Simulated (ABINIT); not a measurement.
# ScF3 (Pm-3m) in ABINIT: notebook

The runs below take ScF3 through single point, with PBE, LDA.

All numbers are computed with ABINIT 10.8.3 (patched build); they aren't measurements. Logs are shortened: lines on timing, memory, paths and dates and some standing lists are left out, and cuts for length are marked. The log counts tension as positive stress, the text compression.

## 1. Starting point

Symmetry: Pm-3m, No. 221, cubic system. Conventional cell: a = 4.012 Å, b = 4.012 Å, c = 4.012 Å, α = 90.00°, β = 90.00°, γ = 90.00°. Around Sc (site symmetry m-3m) lie 6 F at 2.01 Å. Around F (site symmetry 4/mmm) lie 2 Sc at 2.01 Å.

## 2. Single point, PBE

Input file run.abi:

```
# Pseudopotentials
pp_dirpath "./"
pseudos "Sc.GGA_PBE-JTH.xml, F.GGA_PBE-JTH.xml"

# Structure
acell 3*1.0
rprim
     7.5824315888     0.0000000000     0.0000000000
     0.0000000000     7.5824315888     0.0000000000
     0.0000000000     0.0000000000     7.5824315888
ntypat 2
znucl 21 9
natom 4
typat 1 2 2 2
xred
     0.0000000000     0.0000000000     0.0000000000
     0.0000000000     0.0000000000     0.5000000000
     0.0000000000     0.5000000000     0.0000000000
     0.5000000000     0.0000000000     0.0000000000

# Plane-wave basis
ecut 23.0
pawecutdg 45.0

# k points
kptopt 1
ngkpt 4 4 4
nshiftk 1
shiftk 0.0 0.0 0.0

# Exchange and correlation
ixc 11

# Bands and occupations
nband 20
occopt 3
tsmear 0.05 eV

# SCF cycle
nstep 100
tolvrs 1.0e-9

# Output
iomode 3
prtwf 0
prteig 0
prtebands 0
enunit 1
prtden 1
prtvha 1
prtvclmb 1
prtpot 1
```

Potentials or basis: JTH PAW PBE v2.0.

Started as:

```
$ abinit run.abi > log 2>&1
```

run.abo:

```text
.Version 10.8.3 of ABINIT
 Symmetries : space group Pm -3 m (#221); Bravais cP (primitive cubic)
================================================================================
 Values of the parameters that define the memory need of the present run
     intxc =       0    ionmov =       0      iscf =      17    lmnmax =      18
     lnmax =       6     mgfft =      36  mpssoang =       3    mqgrid =    3001
     natom =       4  nloc_mem =       2    nspden =       1   nspinor =       1
    nsppol =       1      nsym =      48    n1xccc =       1    ntypat =       2
    occopt =       3   xclevel =       2
       mpw =        2314          nfft =       46656          nkpt =          10
 PAW method is used; the additional fine FFT grid is defined by:
   mgfftf=        48    nfftf =    110592
================================================================================
================================================================================

--------------------------------------------------------------------------------
------------- Echo of variables that govern the present computation ------------
--------------------------------------------------------------------------------
 -outvars: echo values of preprocessed input variables --------
            acell      1.0000000000E+00  1.0000000000E+00  1.0000000000E+00 Bohr
              amu      4.49559100E+01  1.89984032E+01
             ecut      2.30000000E+01 Hartree
           enunit           1
              ixc          11
         kptrlatt        4    0    0      0    4    0      0    0    4
          kptrlen      3.03297264E+01
            natom           4
            nband          20
            ngfft          36      36      36
          ngfftdg          48      48      48
             nkpt          10
            nstep         100
             nsym          48
           ntypat           2
           occopt           3
        pawecutdg      4.50000000E+01 Hartree
         pawxcdev           0
        prtebands           0
           prteig           0
           prtpot           1
         prtvclmb           1
           prtvha           1
            prtwf           0
            rprim      7.5824315888E+00  0.0000000000E+00  0.0000000000E+00
                       0.0000000000E+00  7.5824315888E+00  0.0000000000E+00
                       0.0000000000E+00  0.0000000000E+00  7.5824315888E+00
          spgroup         221
           tolvrs      1.00000000E-09
           tsmear      1.83746611E-03 Hartree
            typat      1  2  2  2
           useylm           1
           xangst      0.0000000000E+00  0.0000000000E+00  0.0000000000E+00
                       0.0000000000E+00  0.0000000000E+00  2.0062249987E+00
                       0.0000000000E+00  2.0062249987E+00  0.0000000000E+00
                       2.0062249987E+00  0.0000000000E+00  0.0000000000E+00
            xcart      0.0000000000E+00  0.0000000000E+00  0.0000000000E+00
                       0.0000000000E+00  0.0000000000E+00  3.7912157944E+00
                       0.0000000000E+00  3.7912157944E+00  0.0000000000E+00
                       3.7912157944E+00  0.0000000000E+00  0.0000000000E+00
             xred      0.0000000000E+00  0.0000000000E+00  0.0000000000E+00
                       0.0000000000E+00  0.0000000000E+00  5.0000000000E-01
                       0.0000000000E+00  5.0000000000E-01  0.0000000000E+00
                       5.0000000000E-01  0.0000000000E+00  0.0000000000E+00
            znucl       21.00000    9.00000

================================================================================

 chkinp: Checking input parameters for consistency.

================================================================================
== DATASET  1 ==================================================================

--- !DatasetInfo
iteration_state: {dtset: 1, }
dimensions: {natom: 4, nkpt: 10, mband: 20, nsppol: 1, nspinor: 1, nspden: 1, mpw: 2314, }
cutoff_energies: {ecut:  23.0, pawecutdg:  45.0, }
electrons: {nelect:   3.20000000E+01, charge:   0.00000000E+00, occopt:   3.00000000E+00, tsmear:   1.83746611E-03, }
meta: {optdriver: 0, ionmov: 0, optcell: 0, iscf: 17, paral_kgb: 0, }
...

 Exchange-correlation functional for the present dataset will be:
  GGA: Perdew-Burke-Ernzerhof functional - ixc=11
  J.P.Perdew, K.Burke, M.Ernzerhof, PRL 77, 3865 (1996)

 Real(R)+Recip(G) space primitive vectors, cartesian coordinates (Bohr,Bohr^-1):
 R(1)=  7.5824316  0.0000000  0.0000000  G(1)=  0.1318838  0.0000000  0.0000000
 R(2)=  0.0000000  7.5824316  0.0000000  G(2)=  0.0000000  0.1318838  0.0000000
 R(3)=  0.0000000  0.0000000  7.5824316  G(3)=  0.0000000  0.0000000  0.1318838
[... 96 lines left out ...]
pressure_GPa:   3.7749E+00
xred      :
- [  0.0000E+00,   0.0000E+00,   0.0000E+00, Sc]
- [  0.0000E+00,   0.0000E+00,   5.0000E-01,  F]
- [  0.0000E+00,   5.0000E-01,   0.0000E+00,  F]
- [  5.0000E-01,   0.0000E+00,   0.0000E+00,  F]
cartesian_forces: # hartree/bohr
- [ -0.00000000E+00,  -0.00000000E+00,  -0.00000000E+00, ]
- [ -0.00000000E+00,  -0.00000000E+00,  -0.00000000E+00, ]
- [ -0.00000000E+00,  -0.00000000E+00,  -0.00000000E+00, ]
- [ -0.00000000E+00,  -0.00000000E+00,  -0.00000000E+00, ]
force_length_stats: {min:   0.00000000E+00, max:   0.00000000E+00, mean:   0.00000000E+00, }
...

 Integrated electronic density in atomic spheres:
 ------------------------------------------------
 Atom  Sphere_radius  Integrated_density
    1        2.41051          9.31160145
    2        1.40289          5.70462453
    3        1.40289          5.70462453
    4        1.40289          5.70462453

================================================================================

 ----iterations are completed or convergence reached----

 Mean square residual over all n,k,spin=   30.079E-11; max=  57.071E-09
 reduced coordinates (array xred) for    4 atoms
       0.000000000000      0.000000000000      0.000000000000
       0.000000000000      0.000000000000      0.500000000000
       0.000000000000      0.500000000000      0.000000000000
       0.500000000000      0.000000000000      0.000000000000
 rms dE/dt=  0.0000E+00; max dE/dt=  0.0000E+00; dE/dt below (all hartree)
    1       0.000000000000      0.000000000000      0.000000000000
    2       0.000000000000      0.000000000000      0.000000000000
    3       0.000000000000      0.000000000000      0.000000000000
    4       0.000000000000      0.000000000000      0.000000000000

 cartesian coordinates (angstrom) at end:
    1      0.00000000000000     0.00000000000000     0.00000000000000
    2      0.00000000000000     0.00000000000000     2.00622499865095
    3      0.00000000000000     2.00622499865095     0.00000000000000
    4      2.00622499865095     0.00000000000000     0.00000000000000

 cartesian forces (hartree/bohr) at end:
    1     -0.00000000000000    -0.00000000000000    -0.00000000000000
    2     -0.00000000000000    -0.00000000000000    -0.00000000000000
    3     -0.00000000000000    -0.00000000000000    -0.00000000000000
    4     -0.00000000000000    -0.00000000000000    -0.00000000000000
 frms,max,avg= 0.0000000E+00 0.0000000E+00   0.000E+00  0.000E+00  0.000E+00 h/b

 cartesian forces (eV/Angstrom) at end:
    1     -0.00000000000000    -0.00000000000000    -0.00000000000000
    2     -0.00000000000000    -0.00000000000000    -0.00000000000000
    3     -0.00000000000000    -0.00000000000000    -0.00000000000000
    4     -0.00000000000000    -0.00000000000000    -0.00000000000000
 frms,max,avg= 0.0000000E+00 0.0000000E+00   0.000E+00  0.000E+00  0.000E+00 e/A
 length scales=  1.000000000000  1.000000000000  1.000000000000 bohr
              =  0.529177210544  0.529177210544  0.529177210544 angstroms
 Fermi (or HOMO) energy (eV) =   2.50150   Average Vxc (eV)=  -8.00485
 Eigenvalues (   eV  ) for nkpt=  10  k points:
 kpt#   1, nband= 20, wtk=  0.01563, kpt=  0.0000  0.0000  0.0000 (reduced coord)
 -48.24487  -26.90941  -26.90941  -26.90941  -22.36845  -22.10345  -22.10345   -4.01521
  -4.01521   -4.01521   -2.88349   -2.88349   -2.88349   -2.83413   -2.83413   -2.83413
   4.03076    4.03076    4.03076    5.60474
 prteigrs : prtvol=0 or 1, do not print more k-points.

--- !EnergyTerms
iteration_state     : {dtset: 1, }
comment             : Components of total free energy in Hartree
kinetic             :  3.55001769777120E+01
hartree             :  4.73205683912158E+01
xc                  : -1.34744291814918E+01
Ewald energy        : -6.43578361523674E+01
psp_core            :  2.40994860977526E+00
local_psp           : -1.37751771123097E+02
PAW spherical_terms :  9.82554316106728E+00
internal            : -1.20527799317186E+02
'-kT*entropy'       :  2.50654162397076E-15
total_energy        : -1.20527799317186E+02
total_energy_eV     : -3.27972850059802E+03
...

--- !EnergyTermsDC
iteration_state     : {dtset: 1, }
comment             : '"Double-counting" decomposition of free energy'
band_energy         : -1.67646465640014E+01
Ewald energy        : -6.43578361523674E+01
psp_core            :  2.40994860977526E+00
xc_dc               : -4.34998028342395E+01
PAW spherical_terms :  1.68454138133498E+00
internal            : -1.20527795559498E+02
'-kT*entropy'       :  2.50654162397076E-15
total_energy_dc     : -1.20527795559498E+02
total_energy_dc_eV  : -3.27972839834613E+03
...

--- !EnergyTermsWithPAWCore
iteration_state     : {dtset: 1, }
comment             : 'Components of total free energy, including PAW core contributions'
Total energy        : -1.06423447446449E+03
Total energy DC     : -1.06423447070680E+03
Total energy (eV)   : -2.89592953409419E+04
Total energy DC (eV): -2.89592952386900E+04
...

 Cartesian components of stress tensor (hartree/bohr^3)
  sigma(1 1)= -1.28305923E-04  sigma(3 2)=  0.00000000E+00
  sigma(2 2)= -1.28305923E-04  sigma(3 1)=  0.00000000E+00
  sigma(3 3)= -1.28305923E-04  sigma(2 1)=  0.00000000E+00

-Cartesian components of stress tensor (GPa)         [Pressure=  3.7749E+00 GPa]
- sigma(1 1)= -3.77489057E+00  sigma(3 2)=  0.00000000E+00
- sigma(2 2)= -3.77489057E+00  sigma(3 1)=  0.00000000E+00
- sigma(3 3)= -3.77489057E+00  sigma(2 1)=  0.00000000E+00

== END DATASET(S) ==============================================================
================================================================================

 -outvars: echo values of variables after computation  --------
            acell      1.0000000000E+00  1.0000000000E+00  1.0000000000E+00 Bohr
           etotal     -1.2052779556E+02
            fcart     -0.0000000000E+00 -0.0000000000E+00 -0.0000000000E+00
                      -0.0000000000E+00 -0.0000000000E+00 -0.0000000000E+00
                      -0.0000000000E+00 -0.0000000000E+00 -0.0000000000E+00
                      -0.0000000000E+00 -0.0000000000E+00 -0.0000000000E+00
            rprim      7.5824315888E+00  0.0000000000E+00  0.0000000000E+00
                       0.0000000000E+00  7.5824315888E+00  0.0000000000E+00
                       0.0000000000E+00  0.0000000000E+00  7.5824315888E+00
           strten     -1.2830592275E-04 -1.2830592275E-04 -1.2830592275E-04
                       0.0000000000E+00  0.0000000000E+00  0.0000000000E+00
           xangst      0.0000000000E+00  0.0000000000E+00  0.0000000000E+00
                       0.0000000000E+00  0.0000000000E+00  2.0062249987E+00
                       0.0000000000E+00  2.0062249987E+00  0.0000000000E+00
                       2.0062249987E+00  0.0000000000E+00  0.0000000000E+00
             xred      0.0000000000E+00  0.0000000000E+00  0.0000000000E+00
                       0.0000000000E+00  0.0000000000E+00  5.0000000000E-01
                       0.0000000000E+00  5.0000000000E-01  0.0000000000E+00
                       5.0000000000E-01  0.0000000000E+00  0.0000000000E+00
 Calculation completed.
```

Wall time 34 s (1 thread of Arm Neoverse V2, shared host); peak memory 0.13 GiB.

What came out:

```
Free energy            : -3279.7284 eV
Pressure               : 3.8 GPa
Band gap on the k mesh : 6.34 eV, indirect (least direct gap 6.86 eV)
```

Levels at points of the mesh, in eV from the valence-band top:
```
           k point  band 13  band 14  band 15  band 16  band 17  band 18  band 19  band 20
(0.00, 0.00, 0.00)    -0.58    -0.53    -0.53    -0.53     6.34     6.34     6.34     7.91
(0.50, 0.00, 0.00)    -1.13    -0.69    -0.54    -0.54     6.38     7.21     7.21     7.99
(0.50, 0.50, 0.00)    -1.11    -0.93    -0.93     0.00     7.25     7.25     7.87     8.66
(0.50, 0.50, 0.50)    -2.22     0.00     0.00     0.00     7.91     7.91     7.91    10.77
```

Caveat: the atomic spheres overlap.

(Continued in part 2 of 3.)
